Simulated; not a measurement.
## Ag: the effect of functional

Crystal: Ag.

```
CELL_PARAMETERS angstrom
1.47305 0.85046 7.20465
-1.47305 0.85046 7.20465
0.00000 -1.70093 7.20465
ATOMIC_POSITIONS crystal
Ag 0.22228 0.22228 0.22228
Ag 0.77772 0.77772 0.77772
Ag 0.00000 0.00000 0.00000
```

This isn't the form of Ag at room conditions, which is fcc.

Alike in all runs:

| Quantity | Value |
| --- | --- |
| Program | unnamed code |
| Task | band structure |
| Potentials or basis | all-electron LAPW, scalar-relativistic |
| Cutoff | 214 eV (chosen from the basis error) |
| Basis error allowed | 0.002 eV/atom |
| k mesh | 10 × 10 × 10 |
| Occupations | fermi-dirac, width 0.05 eV |
| Spin | no spin polarisation |

Q: One run gave: pressure -3.6 GPa. Which functional did it use?
A. PBEsol
B. LDA
C. r2SCAN

A: C.

```tsv
functional	pressure (GPa)
PBEsol	-7.2
LDA	-11.5
r2SCAN	-3.6
```

Wall-clock times with 3 atoms in the input: PBEsol band structure, 27 s; LDA band structure, 28 s; r2SCAN band structure, 33 s. They ran on 2 threads of Arm Neoverse V1. Each time covers all that its run computed. The hosts were shared, and the program was a development build.
